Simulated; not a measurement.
YHg: levels along high-symmetry lines

```
Y Hg
1.0
     3.68200    0.00000    0.00000
     0.00000    3.68200    0.00000
     0.00000    0.00000    3.68200
Y Hg
1 1
Direct
  0.50000 0.50000 0.50000
  0.00000 0.00000 0.00000
```

Atom numbers follow the list: Y1, Hg2.

The cell is COD entry 1523310, as deposited and not checked against the literature; nothing was relaxed.

Spin polarisation is left out, and whether a magnetic state lies lower isn't shown here.

Spin–orbit coupling is left out, though it moves levels of the heavy atoms by tenths of an eV or more.

These are results of DFT, PBE, all-electron LAPW, scalar-relativistic, not measurements.

Numerical set-up: a Γ-centred 11×11×11 k mesh, Fermi–Dirac smearing of 0.08 eV, basis error target 0.25 meV/atom, no spin polarisation.

Points in fractions of the reciprocal vectors of this cell: Γ (0, 0, 0), X (0, 0.5, 0), M (0.5, 0.5, 0), R (0.5, 0.5, 0.5). The path joins them by straight lines in the order Γ–X–M–Γ–R–X–R–M; legs that retrace an earlier one aren't tabulated. Energies are in eV from the Fermi level.

Q: Metal or insulator at this level of theory?

A: No gap opens: metallic or semimetallic.

Q: Tabulate bands 29 to 34, counted from the lowest band of the run, along the path.

A: 
```json
{"k (1/Å)": "0.00", "point": "Γ", "band 29": "-7.20", "band 30": "0.26", "band 31": "0.26", "band 32": "3.82", "band 33": "3.82", "band 34": "3.82"}
{"k (1/Å)": "0.21", "point": "", "band 29": "-7.20", "band 30": "0.15", "band 31": "0.23", "band 32": "2.83", "band 33": "2.83", "band 34": "3.60"}
{"k (1/Å)": "0.43", "point": "", "band 29": "-7.01", "band 30": "-0.77", "band 31": "0.14", "band 32": "1.87", "band 33": "1.87", "band 34": "3.24"}
{"k (1/Å)": "0.64", "point": "", "band 29": "-5.94", "band 30": "-2.42", "band 31": "0.05", "band 32": "1.25", "band 33": "1.25", "band 34": "3.59"}
{"k (1/Å)": "0.85", "point": "X", "band 29": "-4.99", "band 30": "-3.62", "band 31": "0.01", "band 32": "1.04", "band 33": "1.04", "band 34": "3.55"}
{"k (1/Å)": "1.07", "point": "", "band 29": "-4.98", "band 30": "-3.30", "band 31": "0.21", "band 32": "0.88", "band 33": "1.26", "band 34": "3.43"}
{"k (1/Å)": "1.28", "point": "", "band 29": "-4.89", "band 30": "-2.45", "band 31": "0.42", "band 32": "0.66", "band 33": "1.83", "band 34": "3.18"}
{"k (1/Å)": "1.49", "point": "", "band 29": "-4.68", "band 30": "-1.33", "band 31": "-0.21", "band 32": "0.85", "band 33": "2.52", "band 34": "2.96"}
{"k (1/Å)": "1.71", "point": "M", "band 29": "-4.53", "band 30": "-0.54", "band 31": "-0.54", "band 32": "0.53", "band 33": "2.87", "band 34": "2.87"}
{"k (1/Å)": "2.01", "point": "", "band 29": "-4.96", "band 30": "-1.24", "band 31": "-0.38", "band 32": "1.01", "band 33": "2.35", "band 34": "2.97"}
{"k (1/Å)": "2.31", "point": "", "band 29": "-6.24", "band 30": "-0.75", "band 31": "-0.06", "band 32": "0.96", "band 33": "1.93", "band 34": "3.25"}
{"k (1/Å)": "2.61", "point": "", "band 29": "-7.19", "band 30": "0.15", "band 31": "0.18", "band 32": "1.88", "band 33": "2.52", "band 34": "3.62"}
{"k (1/Å)": "2.91", "point": "Γ", "band 29": "-7.20", "band 30": "0.26", "band 31": "0.26", "band 32": "3.82", "band 33": "3.82", "band 34": "3.82"}
{"k (1/Å)": "3.28", "point": "", "band 29": "-7.10", "band 30": "0.19", "band 31": "0.19", "band 32": "1.39", "band 33": "2.66", "band 34": "2.66"}
{"k (1/Å)": "3.65", "point": "", "band 29": "-5.77", "band 30": "-0.20", "band 31": "-0.20", "band 32": "0.73", "band 33": "1.89", "band 34": "1.89"}
{"k (1/Å)": "4.02", "point": "", "band 29": "-4.12", "band 30": "-1.39", "band 31": "-1.39", "band 32": "1.02", "band 33": "3.09", "band 34": "3.09"}
{"k (1/Å)": "4.39", "point": "R", "band 29": "-1.99", "band 30": "-1.99", "band 31": "-1.99", "band 32": "-1.89", "band 33": "4.89", "band 34": "4.89"}
{"k (1/Å)": "4.69", "point": "", "band 29": "-3.72", "band 30": "-1.74", "band 31": "-1.53", "band 32": "0.61", "band 33": "3.15", "band 34": "3.39"}
{"k (1/Å)": "4.99", "point": "", "band 29": "-4.65", "band 30": "-1.92", "band 31": "-0.48", "band 32": "1.53", "band 33": "2.57", "band 34": "2.76"}
{"k (1/Å)": "5.30", "point": "", "band 29": "-4.95", "band 30": "-3.02", "band 31": "0.42", "band 32": "0.59", "band 33": "1.61", "band 34": "3.24"}
{"k (1/Å)": "5.60", "point": "X", "band 29": "-4.99", "band 30": "-3.62", "band 31": "0.01", "band 32": "1.04", "band 33": "1.04", "band 34": "3.55"}
{"k (1/Å)": "6.80", "point": "R", "band 29": "-1.99", "band 30": "-1.99", "band 31": "-1.99", "band 32": "-1.89", "band 33": "4.89", "band 34": "4.89"}
{"k (1/Å)": "7.02", "point": "", "band 29": "-3.24", "band 30": "-1.82", "band 31": "-1.82", "band 32": "-0.17", "band 33": "3.33", "band 34": "4.87"}
{"k (1/Å)": "7.23", "point": "", "band 29": "-4.03", "band 30": "-1.38", "band 31": "-1.38", "band 32": "1.82", "band 33": "1.92", "band 34": "4.09"}
{"k (1/Å)": "7.44", "point": "", "band 29": "-4.42", "band 30": "-0.83", "band 31": "-0.83", "band 32": "0.86", "band 33": "3.25", "band 34": "3.25"}
{"k (1/Å)": "7.66", "point": "M", "band 29": "-4.53", "band 30": "-0.54", "band 31": "-0.54", "band 32": "0.53", "band 33": "2.87", "band 34": "2.87"}
```

Time and hardware: the run behind this (2 atoms in its input) took 38 s of wall time on one thread (processor not recorded). Launch command: `dft run input.yaml --threads 1 --pin off --max-ram 2048MiB --backend cpu --events-out ev --progress --plain --runs-dir out`. The program was a development build.
